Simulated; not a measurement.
Wanted: the native input for a run.

```
Task                : band structure
Functional          : LDA
Potentials or basis : all-electron LAPW, scalar-relativistic
Cutoff              : 395 eV (chosen from the basis error)
Basis error allowed : 0.002 eV/atom
k mesh              : 9 × 9 × 5
Occupations         : fermi-dirac, width 0.05 eV
Spin                : no spin polarisation
```

ZnCdO2:

```
Cd Zn O
1.0
     3.44643    0.00000    0.00000
    -1.72322    2.98470    0.00000
     0.00000    0.00000    5.70527
Cd Zn O
1 1 2
Direct
  0.66667 0.33333 0.49044
  0.00000 0.00000 0.99694
  0.00000 0.00000 0.65063
  0.66667 0.33333 0.09799
```

The cell comes from a database or a generator and needn't be the stable form of this composition.

The input as run:

input.yaml

```yaml
crystal:
  lattice:
    - [3.4464314246, 0.0, 0.0]
    - [-1.7232157123, 2.9846971661, 0.0]
    - [0.0, 0.0, 5.705266]
  atoms:
    - { symbol: Cd, position: [0.6666666667, 0.3333333333, 0.490441] }
    - { symbol: Zn, position: [0.0, 0.0, 0.996937] }
    - { symbol: O, position: [0.0, 0.0, 0.650632] }
    - { symbol: O, position: [0.6666666667, 0.3333333333, 0.097991] }
kpoints:
  mp_grid: { grid: [9, 9, 5] }
  band_path:
    path:
      - [0.0, 0.0, 0.0]
      - [0.5, 0.0, 0.0]
      - [0.3333333333, 0.3333333333, 0.0]
      - [0.0, 0.0, 0.0]
      - [0.0, 0.0, 0.5]
      - [0.5, 0.0, 0.5]
      - [0.3333333333, 0.3333333333, 0.5]
      - [0.0, 0.0, 0.5]
    npoints: 10
scf:
  occupations: { method: fermi_dirac, width: 0.05 }
hamiltonian:
  xc: lda
  pseudopotentials: { kind: all_electron, lapw: { basis_error: 0.002 } }
output:
  forces: true
  stress: true
  eigenvalues: true
```

Potentials or basis: all-electron LAPW, scalar-relativistic.

Launch:

```console
$ dft run input.yaml --threads 2 --pin off --max-ram 8192MiB --backend cpu --events-out ev --progress --plain --runs-dir out
```

Results of the run:

The pressure is -10.7 GPa. The largest force is 0.192 eV/Å and the band gap along the path is none (metal or under the smearing width).

It took 57 s on 2 threads of Arm Neoverse V2, with other jobs on the host, peak memory 0.55 GiB.
